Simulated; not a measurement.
The system is AlAs.

```
As Al
1.0
     0.00000    2.64846    2.64846
     2.64846    0.00000    2.64846
     2.64846    2.64846    0.00000
As Al
1 1
Direct
  0.00000 0.00000 0.00000
  0.50000 0.50000 0.50000
```

Measurements of this composition are mostly on another form, of space group No. 216.

```yaml
Program: an electronic-structure code
Task: relaxation of cell and atoms
Functional: HSEsol
Potentials_or_basis: built-in PAW
Cutoff: "420 eV (not typed: the program's choice for these potentials)"
k_mesh: 5 × 5 × 5
Occupations: fermi-dirac, width 0.05 eV
Spin: no spin polarisation
```

At the start: volume 18.58 Å³/atom.

**Question.** Where does the relaxation end?

**Answer.** It ends after 4 steps and the volume is 17.88 Å³/atom (-3.8 %); space group Fm-3m (No. 225, to 0.05 Å).

The path:
| step | energy change (eV) | largest force (eV/Å) | volume (Å³) |
| --- | --- | --- | --- |
| 1 | 0.0000 | 0.0000 | 37.15 |
| 2 | -0.0147 | 0.0000 | 35.57 |
| 3 | -0.0149 | 0.0000 | 35.76 |
| 4 | -0.0146 | 0.0000 | 35.76 |

Final structure:
```
CELL_PARAMETERS angstrom
0.00000 2.61479 2.61479
2.61479 0.00000 2.61479
2.61479 2.61479 0.00000
ATOMIC_POSITIONS crystal
As 0.00000 0.00000 0.00000
Al 0.50000 0.50000 0.50000
```

Caveat: the k mesh is coarse (spacing up to 0.41 Å⁻¹), so the values aren't converged, least of all with exact exchange; the plane-wave basis is chosen anew once the cell has moved, so the energies of steps on either side of that aren't comparable; the PAW data sets come from PBE, with cores solved anew for the run's functional, which leaves a small shift of forces and pressure.

Cost: the HSEsol cell relaxation behind this (2 atoms in its input) needed 29 s of wall time on one NVIDIA H100 GPU, with 2 threads of AMD EPYC 7R13 (Zen 3). The host was shared, so the time is rough. The program was a development build.
